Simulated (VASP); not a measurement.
NiAsSe (Jolliffeite) under changes of volume

One of the cells (16.990 Å³/atom); the others are scaled copies at fixed shape and fractional positions:

```
Se As Ni
1.0
     5.88562    0.00000    0.00000
     0.00000    5.88562    0.00000
     0.00000    0.00000    5.88562
Se As Ni
4 4 4
Cartesian
  3.6556 5.1729 0.7127
  5.1729 0.7127 3.6556
  0.7127 3.6556 5.1729
  2.2301 2.2301 2.2301
  2.2318 0.7110 5.1746
  0.7110 5.1746 2.2318
  5.1746 2.2318 0.7110
  3.6538 3.6538 3.6538
  5.8850 2.9434 2.9422
  2.9434 2.9422 5.8850
  2.9422 5.8850 2.9434
  0.0006 0.0006 0.0006
```

* Program: VASP 6.6.1
* Functional: PBE
* Potentials or basis: VASP PAW PBE potentials, release 64 (Se, As, Ni)
* Cutoff: 520 eV
* k mesh: 5 × 5 × 5
* Occupations: fermi-dirac, width 0.05 eV
* Spin: collinear spin, ferromagnetic start
* Starting moments: [0.0, 0.0, 0.0, 0.0, 0.0, 0.0, 0.0, 0.0, 1.0, 1.0, 1.0, 1.0] μB

| volume (Å³/atom) | energy over the lowest point (meV/atom) | pressure (GPa) | largest force (eV/Å) |
| --- | --- | --- | --- |
| 15.658 | 39.89 | 10.4 | 0.608 |
| 15.991 | 21.45 | 7.4 | 0.517 |
| 16.324 | ? | ? | ? |
| 16.990 | 0.00 | -0.1 | 0.280 |
| 17.323 | 2.22 | -2.0 | 0.283 |
| 17.656 | 8.31 | -3.8 | 0.286 |

Q: What does the run at 16.324 Å³/atom give?

A: Energy over the lowest point 9.07 meV/atom; pressure 4.6 GPa; largest force 0.432 eV/Å.

Worked out: A Birch-Murnaghan fit of order 3 (a polynomial in V^(-2/3)) to the other rows has its minimum at 16.98 Å³/atom with B0 = V·E''(V) = 107 GPa and B' = 4.7 at fixed shape and positions, which overstates the stiffness. It gives 9.07 meV/atom at 16.324 Å³/atom, against the run's 9.07, and -dE/dV = 4.6 GPa, against 4.6.

Energies are extrapolated to zero smearing.

Cost: 6 timed runs behind this (PBE equation of state; inputs of 12 atoms) needed 4.7 to 5.4 min of wall time each (median 4.9 min), on one MPI rank of Intel Xeon Platinum 8488C (Sapphire Rapids). Launch command: `mpirun -np 1 vasp_std > vasp.out`. The hosts were shared with other jobs, which can slow a run.
